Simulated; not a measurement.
YAs: one input, then a changed one

The cell is COD entry 9008767, as deposited and not checked against the literature; nothing was relaxed.

First run: DFT, r2SCAN, all-electron LAPW, scalar-relativistic.

Command: `dft run input.yaml --threads 1 --pin off --max-ram 2048MiB --backend cpu --events-out ev --progress --plain --runs-dir out` The run took 60 s on 1 thread of Arm Neoverse V1, with other jobs on the host, peak memory 0.59 GiB.

```yaml
crystal:
  lattice:
    - [0.0, 2.893, 2.893]
    - [2.893, 0.0, 2.893]
    - [2.893, 2.893, 0.0]
  atoms:
    - { symbol: "Y", position: [0.0, 0.0, 0.0] }
    - { symbol: As, position: [0.5, 0.5, 0.5] }
kpoints:
  mp_grid: { grid: [12, 12, 12] }
  band_path:
    path:
      - [0.0, 0.0, 0.0]
      - [0.5, 0.0, 0.5]
      - [0.625, 0.25, 0.625]
      - [0.375, 0.375, 0.75]
      - [0.0, 0.0, 0.0]
      - [0.5, 0.5, 0.5]
      - [0.5, 0.25, 0.75]
      - [0.5, 0.0, 0.5]
    npoints: 5
scf:
  occupations: { method: fermi_dirac, width: 0.05 }
hamiltonian:
  xc: r2scan
  pseudopotentials: { kind: all_electron, lapw: { basis_error: 0.00025 } }
output:
  forces: true
  stress: true
  eigenvalues: true
```

Result: converged; pressure 1.68 GPa; no gap on the k mesh; 10 SCF iterations.

The input is then changed:

```diff
@@ -25,4 +25,5 @@
   xc: r2scan
   pseudopotentials: { kind: all_electron, lapw: { basis_error: 0.00025 } }
+  hubbard: { sites: [{ species: "Y", l: d, u_eff: 4.0 }], double_counting: fll }
 output:
   forces: true
```

Problem. What does the second run give?

Solution. It converged; pressure 7.84 GPa; gap on the k mesh 0.58 eV; 10 SCF iterations.

The results part of its log:

```
SCF 2 converged in 2 iterations: F = -153669.542351 eV  dr2 = 2.51e-9
the run goes on from the SCF that solved its state again
NSCF: frozen V_eff on 36 k-points
SCF converged after 10 iterations
Free energy (F): -153669.542351 eV
Harris-Foulkes:  -153669.542350 eV  (|F-HF|=4.56e-7)
Internal energy: -153669.542342 eV  (E = F + TS)
E sigma→0 (E₀):  -153669.542346 eV
Entropy (-TS):   -0.000009 eV (-0.005 meV/atom)
Fermi energy:    12.931815 eV
--- Per-component energies (eV) ---
  E_band       = -5086.431738
  E_kinetic    = 157924.177441
  E_xc         = -5297.472541
  E_hubbard    = 2.618817  (on-site DFT+U / exact-exchange correction)
  E_vhub       = 1.933413  (the Hubbard potential's part of the band-sum identity)
  E_electrostatic = -306298.866059  (all electrons and nuclei)
  E_smearing   = -0.000009  (= −TS)
  E_closure    = 0.000000  (closes the sum)
  Σ components = -153669.542351   (vs F -153669.542351, Δ=0.00e0)
  Basis errors (estimates in eV, not in F): energy 2.3e-4 per atom: plane waves 2.2e-4 (1.5e-4 summed), levels above the bands 1.9e-67, relativity 1.2e-7, radial functions 1.2e-5, core shells 2.8e-11; eigenvalues (radial functions only) 2.8e-7; not estimated: angular momenta, meshes, grids; target (lapw.basis_error) 2.5e-4; muffin-tin radii As 1.448 Å, Y 1.445 Å
--- Forces (eV/Å), atoms counted from 1 ---
  atom   1  Y      0.00000000     0.00000000    -0.00000000
  atom   2  As     0.00000000    -0.00000000    -0.00000000
  max |Σ_I F_I| component: 1.20e-30 eV/Å
--- Stress (GPa, compression-positive) ---
        7.839434       0.000000      -0.000000
        0.000000       7.839434       0.000000
       -0.000000       0.000000       7.839434
  P = ⅓ Tr σ = 7.8394 GPa (78.394 kbar)
--- Band table (eV; the first three rows and the last of 72) ---
  k-point 0: bands = ["-359.4865", "-274.9350", "-274.9350", "-274.9350", "-176.4527", "-136.3289", "-136.3289", "-136.3289", "-136.3254", "-136.3254", "-117.9622", "-117.9622", "-117.9622", "-32.4595", "-22.3662", "-22.3662", "-22.3500", "-22.3500", "-22.3500", "-11.6827", "-11.6827", "-11.6827", "0.7907", "12.6503", "12.6503", "12.6503", "15.0450", "15.0450", "15.0450", "15.0664", "15.0664", "16.6110"]
  k-point 1: bands = ["-359.4865", "-274.9350", "-274.9350", "-274.9350", "-176.4527", "-136.3289", "-136.3289", "-136.3289", "-136.3254", "-136.3254", "-117.9622", "-117.9622", "-117.9622", "-32.4585", "-22.3663", "-22.3663", "-22.3500", "-22.3500", "-22.3500", "-11.6968", "-11.6834", "-11.6834", "0.8733", "12.0700", "12.3271", "12.3271", "15.1456", "15.1456", "15.1731", "15.5236", "15.5236", "17.1157"]
  k-point 2: bands = ["-359.4864", "-274.9350", "-274.9350", "-274.9350", "-176.4527", "-136.3289", "-136.3289", "-136.3289", "-136.3254", "-136.3254", "-117.9621", "-117.9620", "-117.9620", "-32.4546", "-22.3667", "-22.3667", "-22.3501", "-22.3500", "-22.3500", "-11.7351", "-11.6852", "-11.6852", "1.1102", "10.9658", "11.7278", "11.7278", "15.2782", "15.4326", "15.4326", "16.5229", "16.5229", "18.2493"]
  k-point 71: bands = ["-359.4865", "-274.9350", "-274.9349", "-274.9349", "-176.4452", "-136.3289", "-136.3289", "-136.3289", "-136.3254", "-136.3254", "-117.9620", "-117.9620", "-117.9617", "-32.4420", "-22.3675", "-22.3653", "-22.3498", "-22.3498", "-22.3491", "-11.7918", "-11.7918", "-11.7475", "2.3339", "9.8705", "9.8875", "9.8875", "16.1894", "16.1894", "16.5010", "17.4541", "18.1671", "21.9314"]
Occupation matrices written to <dir>
```
